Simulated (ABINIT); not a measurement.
Runs of ABINIT 10.8.3 (patched build) on WC. Symmetry: Fm-3m, No. 225, cubic system. The conventional cell has a = 4.385 Å, b = 4.385 Å, c = 4.385 Å, α = 90.00°, β = 90.00°, γ = 90.00°. Around W (site symmetry m-3m) lie 6 C at 2.19 Å. Around C (site symmetry m-3m) lie 6 W at 2.19 Å. Measurements of this composition are mostly on another form, of space group No. 187.

```tsv
level	gap on the mesh (eV)	pressure (GPa)
AM05	none	(a)
WC	none	-7.7
PBEsol	none	-9.5
BLYP	none	11.8
RPBE	none	3.1
LDA	none	-15.2
revPBE	none	(b)
r2SCAN	none	(c)
```

Alike in all rows: task single point; potentials or basis JTH PAW PBE v2.0; no spin polarisation; cell as given; k mesh 10 × 10 × 10; cutoff (eV) 626; smearing fermi-dirac 0.05 eV.

Task: Fill in the values left out.

Result: (a) -11.8; (b) 1.9; (c) -3.1.

Caveats: the PAW data sets were made with another functional, which shifts forces and pressure a little.

A k mesh can miss the band edges, and the runs leave out spin-orbit coupling on W.

A gap of «none» marks a metal or a gap under the smearing width.

Runs at the PBE level aren't shown here.

Run times: 8 timed runs behind this (inputs of 2 atoms) took 24 to 90 s of wall time each (median 30 s), on one thread of Arm Neoverse V1. Of these: LDA single point, 24 s; RPBE single point, 29 s; AM05 single point, 34 s; r2SCAN single point, 90 s. This isn't a like-for-like benchmark. The hosts were shared with other jobs, which can slow a run.
